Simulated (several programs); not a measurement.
What each method gives for BeSiP₂ (I-42d)

An 8-atom cell of BeSiP₂ (I-42d) from a materials database, relaxed with r2SCAN in the unnamed code, was computed with several methods. The symmetry is I-42d (No. 122, tetragonal); conventional cell a = 5.116 Å, c = 10.202 Å, 16.69 Å³ an atom. Be has 4 P at 2.17 Å; Si has 4 P at 2.25 Å; P has 2 Be at 2.17 Å and 2 Si at 2.25 Å. No spin polarisation and no zero-point or thermal motion.

```
CELL_PARAMETERS angstrom
-2.55797 2.55797 5.10118
2.55797 -2.55797 5.10118
2.55797 2.55797 -5.10118
ATOMIC_POSITIONS crystal
Be 0.00000 0.00000 0.00000
Be 0.75000 0.25000 0.50000
Si 0.50000 0.50000 0.00000
Si 0.25000 0.75000 0.50000
P 0.11161 0.62500 0.98661
P 0.37500 0.36161 0.48661
P 0.87500 0.88839 0.51339
P 0.63839 0.12500 0.01339
```

Gaps and times are for a single point on this cell; volume and bulk modulus come from each method's own relaxation or energy curve at fixed shape, which is too stiff where a cell has free coordinates or axes. Times are rough, from shared hosts (Arm Neoverse V1), and each method has its own mesh and cell size. A double dagger marks a value from a curve with shape and coordinates held. PM6 (MOPAC), PM7 (MOPAC), GFN1-xTB (tblite), GFN2-xTB (tblite) treat a cluster of cells at its zone centre, which samples few k points: where these miss a band edge, the gap comes out too large for that reason alone. Gaps from k meshes are read at a limited set of points (mesh, symmetry points, PBE's band edges), so each method's own least gap may be somewhat smaller. xTB and the PM methods were fitted mostly to molecules, and can miss a solid's gap by electronvolts. Minimal bases can be far off for gaps. Times of the plane-wave rungs are withheld (a dash), since they come from other jobs, hosts and meshes; the meshes of hybrids and Hartree-Fock don't converge their gaps to the digits shown. GLLB-SC's gap includes the derivative discontinuity. d marks a direct gap, i an indirect one (no mark: not told apart), a dash a value that wasn't computed or didn't pass its checks.

```json
{"method": "light PBE (260 eV, its own mesh)", "kind": "light plane-wave", "gap (eV)": "1.22 d", "own volume (Å³/atom)": "–", "bulk modulus (GPa)": "–", "atoms computed": "8", "processor time": "3.9 s"}
{"method": "GFN1-xTB (tblite)", "kind": "tight binding", "gap (eV)": "2.25", "own volume (Å³/atom)": "16.84‡", "bulk modulus (GPa)": "115‡", "atoms computed": "cluster", "processor time": "–"}
{"method": "GFN2-xTB (tblite)", "kind": "tight binding", "gap (eV)": "2.20", "own volume (Å³/atom)": "17.64‡", "bulk modulus (GPa)": "84‡", "atoms computed": "cluster", "processor time": "–"}
{"method": "PM6 (MOPAC)", "kind": "semi-empirical", "gap (eV)": "6.79", "own volume (Å³/atom)": "–", "bulk modulus (GPa)": "–", "atoms computed": "cluster", "processor time": "–"}
{"method": "PM7 (MOPAC)", "kind": "semi-empirical", "gap (eV)": "2.91", "own volume (Å³/atom)": "–", "bulk modulus (GPa)": "–", "atoms computed": "cluster", "processor time": "–"}
{"method": "PBE/SZV (CP2K)", "kind": "small basis", "gap (eV)": "3.49 i", "own volume (Å³/atom)": "–", "bulk modulus (GPa)": "–", "atoms computed": "8", "processor time": "–"}
{"method": "PBE", "kind": "semilocal", "gap (eV)": "1.20 d", "own volume (Å³/atom)": "16.84", "bulk modulus (GPa)": "98‡", "atoms computed": "8", "processor time": "–"}
{"method": "PBE/DZVP (CP2K)", "kind": "small basis", "gap (eV)": "1.28 d", "own volume (Å³/atom)": "17.05‡", "bulk modulus (GPa)": "96‡", "atoms computed": "8", "processor time": "–"}
{"method": "r2SCAN", "kind": "semilocal", "gap (eV)": "1.47 d", "own volume (Å³/atom)": "16.69", "bulk modulus (GPa)": "105‡", "atoms computed": "8", "processor time": "–"}
{"method": "GLLB-SC (GPAW)", "kind": "model potential", "gap (eV)": "2.03", "own volume (Å³/atom)": "–", "bulk modulus (GPa)": "–", "atoms computed": "8", "processor time": "–"}
{"method": "HSE06", "kind": "hybrid", "gap (eV)": "1.87 d", "own volume (Å³/atom)": "–", "bulk modulus (GPa)": "–", "atoms computed": "8", "processor time": "–"}
{"method": "PBE0", "kind": "hybrid", "gap (eV)": "2.54 d", "own volume (Å³/atom)": "–", "bulk modulus (GPa)": "–", "atoms computed": "8", "processor time": "–"}
```

Against HSE06 (1.87 eV) the nearest gap at the points sampled is that of GLLB-SC (GPAW) (+0.16 eV) and the farthest that of PM6 (MOPAC) (+4.92 eV). HSE06 is only a yardstick of convenience, and nearness to it can be luck.

Volumes against r2SCAN's: PBE +0.9 %.
